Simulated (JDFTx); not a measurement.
Crystal: Fe.

```
CELL_PARAMETERS angstrom
0.00000 1.94174 1.96511
1.49844 0.00000 1.96511
1.49844 1.94174 0.00000
ATOMIC_POSITIONS crystal
Fe 0.00000 0.00000 0.00000
```

```yaml
Program: JDFTx 1.7.0 (patched build)
Task: single point
Functional: PBE
Potentials_or_basis: PseudoDojo-SR-PBE-0.5-standard
Cutoff: 1225 eV
Density_cutoff: 4898 eV
k_mesh: 13 × 13 × 13
Occupations: fermi-dirac, width 0.05 eV
Spin: collinear spin, ferromagnetic start
Starting_moments: "[3.0] μB"
```

On this cell: pressure 1.5 GPa; net moment 2.29 μB per cell; site moments Fe +2.38 μB; band gap on the k mesh none (metal or under the smearing width).

The same run follows on a disturbed copy (cell strained at random at fixed volume):

```xyz
1
Lattice="0.0227 1.9506 1.9837 1.5406 0.0377 1.9637 1.5344 1.9256 0.0420" Properties=species:S:1:pos:R:3 pbc="T T T"
Fe   -0.0114    0.0087   -0.0179
```

Q: What does the disturbed cell give?

A: The energy (extrapolated to zero smearing) moves by +14.4 meV/atom; pressure 2.2 GPa; net moment 2.31 μB per cell; site moments Fe +2.39 μB; band gap on the k mesh none (metal or under the smearing width).

Stress tensor (GPa, compression positive):
```
-4.00 -0.87 -1.09
-0.87  6.33 -2.73
-1.09 -2.73  4.14
```

Of two timed runs behind this (PBE single point), the shorter took 3.5 min of wall time and the longer 11 min, on one thread of Intel Xeon Platinum 8488C (Sapphire Rapids). Launch command: `jdftx -c 1 -i Fe.in -o Fe.out`. The hosts were shared with other jobs, which can slow a run.
